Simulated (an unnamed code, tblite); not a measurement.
## A script for NbAs$_{2}$ (GFN1-xTB)

These are simulated results from tblite 0.8.0, not measurements. The cell began as a measured structure and was relaxed with r2SCAN in plane waves (unnamed code). All runs are without spin polarisation.

Space group C2/m (No. 12), monoclinic; a = 9.374 Å, b = 3.418 Å, c = 7.838 Å, β = 119.5° in the conventional setting, 18.22 Å³ an atom. Around Nb lie 8 As at 2.67–2.75 Å and 1 Nb at 3.04 Å; around As lie 5 Nb at 2.71–2.75 Å; around As lie 1 As at 2.44 Å and 3 Nb at 2.67–2.69 Å.

tblite solves periodic systems at the zone centre alone, so the script builds a cluster of 1×3×2 conventional cells (72 atoms), which folds in a coarse mesh of k points.

The script, run.py:

```python
import json
from ase import Atoms
from ase.build import make_supercell
from ase.units import Bohr, GPa, Hartree
from tblite.interface import Calculator

atoms = Atoms(['Nb', 'Nb', 'As', 'As', 'As', 'As'],
              cell=[[4.686927, -1.709068, -0.008821], [4.686927, 1.709068, -0.008821], [-3.846128, -0.0, 6.829996]],
              scaled_positions=[[0.157506, 0.157506, 0.196565], [0.842494, 0.842494, 0.803435], [0.405316, 0.405316, 0.105133], [0.594684, 0.594684, 0.894867], [0.859457, 0.859457, 0.471299], [0.140543, 0.140543, 0.528701]],
              pbc=True)
cluster = make_supercell(atoms, [[1, 1, 0], [-3, 3, 0], [0, 0, 2]])
calc = Calculator('GFN1-xTB', cluster.numbers, cluster.positions / Bohr, lattice=cluster.cell[:] / Bohr, periodic=cluster.pbc)
calc.set('temperature', 0.02 / Hartree)
calc.set('max-iter', 150)
res = calc.singlepoint()
levels = res.get('orbital-energies') * Hartree
nv = round(res.get('orbital-occupations').sum() / 2)
cells = len(cluster) // len(atoms)
out = {'energy_per_cell': res.get('energy') * Hartree / cells, 'homo': levels[nv - 1], 'lumo': levels[nv],
       'stress': (-res.get('virial') * Hartree / cluster.get_volume() / GPa).tolist(), 'charges': res.get('charges')[:len(atoms)].tolist(), 'electrons': 2 * nv / cells}
json.dump(out, open('results.json', 'w'))
for key, value in out.items():
    print(key, value)
```

Command: `python run.py`.

What it printed:

```
------------------------------------------------------------
  cycle        total energy    energy error   density error
------------------------------------------------------------
      1     -61.65223204859  -6.1010306E+01   1.4074226E+00
      2      928.0927811846   9.8974501E+02   3.4058428E+00
      3     -125.9815666150  -1.0540743E+03   7.3468712E-01
      4     -40.92159206186   8.5059975E+01   1.0147837E+00
      5     -164.8891982036  -1.2396761E+02   4.3274196E-01
      6     -133.5955076520   3.1293691E+01   1.1086659E+00
      7      174.4878487852   3.0808336E+02   1.4570750E+00
      8     -161.6532052816  -3.3614105E+02   1.4161243E-01
      9     -162.5123425366  -8.5913726E-01   1.1852053E-01
     10     -162.0620656475   4.5027689E-01   1.3970853E-01
     11     -164.5119663068  -2.4499007E+00   8.7419447E-02
     12     -164.7618135611  -2.4984725E-01   5.9520205E-02
     13     -164.9138524907  -1.5203893E-01   2.5258442E-02
     14     -164.9347559246  -2.0903434E-02   1.7006738E-02
     15     -164.9533775097  -1.8621585E-02   1.2380690E-02
     16     -164.9618657283  -8.4882186E-03   1.0037658E-02
     17     -164.9661227252  -4.2569969E-03   7.0396061E-03
     18     -164.9666794882  -5.5676297E-04   6.7252388E-03
     19     -164.9683162685  -1.6367804E-03   4.9693144E-03
     20     -164.9686876563  -3.7138776E-04   4.4462459E-03
     21     -164.9688513932  -1.6373689E-04   4.2414006E-03
     22     -164.9690944583  -2.4306516E-04   3.9970603E-03
     23     -164.9692469808  -1.5252248E-04   3.8199743E-03
     24     -164.9696850845  -4.3810366E-04   3.0842099E-03
     25     -164.9701886864  -5.0360192E-04   1.7566660E-03
     26     -164.9702695592  -8.0872816E-05   1.3204790E-03
     27     -164.9703540459  -8.4486754E-05   6.6071271E-04
     28     -164.9703653412  -1.1295220E-05   4.5765008E-04
     29     -164.9703754326  -1.0091404E-05   1.4356155E-04
     30     -164.9703763849  -9.5233150E-07   1.5799157E-04
     31     -164.9703772267  -8.4176830E-07   1.0220788E-04
     32     -164.9703778310  -6.0430858E-07   2.4362538E-05
     33     -164.9703778884  -5.7377548E-08   1.1282497E-05
------------------------------------------------------------

energy_per_cell -374.0893862754854
homo -3.7878817556818025
lumo -3.7575065562488725
stress [[-22.12416034972444, 2.9753117157108543e-11, -0.6679878889902091], [2.9752708867465536e-11, -22.148637188025354, 1.9383019842192153e-10], [-0.6679878889902094, 1.938302902405885e-10, -24.6678040799336]]
charges [0.033730613346826255, 0.03386713272631581, -0.0254437892792701, -0.02543528022841912, -0.00839903957217962, -0.008394856256514482]
electrons 30.0
```

The cycle table is in hartree for the whole cluster, and the lines after it are in eV (the energy for one cell). The printed stress is in GPa and positive in compression, and the pressure is its mean diagonal.

GFN1-xTB gives a gap of 0.03 eV. On the same cell, plane-wave PBE (unnamed code, 8×8×4 k points and the special points) gives no gap (an overlap of 0.24 eV at the points read) and r2SCAN no gap (an overlap of 0.14 eV at the points read); on shared hosts these took about 27 and 63 core-seconds on the 6-atom cell.

The same script was run on cells scaled at fixed shape and fractional coordinates:

```tsv
volume (Å³/atom)	energy (meV/atom)	pressure (GPa, positive in compression)	gap (eV)
16.03	-273.7	-15.66	0.03
17.12	-149.0	-20.42	0.03
18.22	0.0	-22.98	0.03
19.31	161.6	-24.21	0.03
20.40	328.3	-24.63	0.03
```

The minimum lies beyond the smallest of these volumes.

xTB was fitted mostly to molecules, and a small cluster samples few k points, so gaps, pressures and kinks along a curve can be far from a solid's.

Spin-orbit coupling is left out.
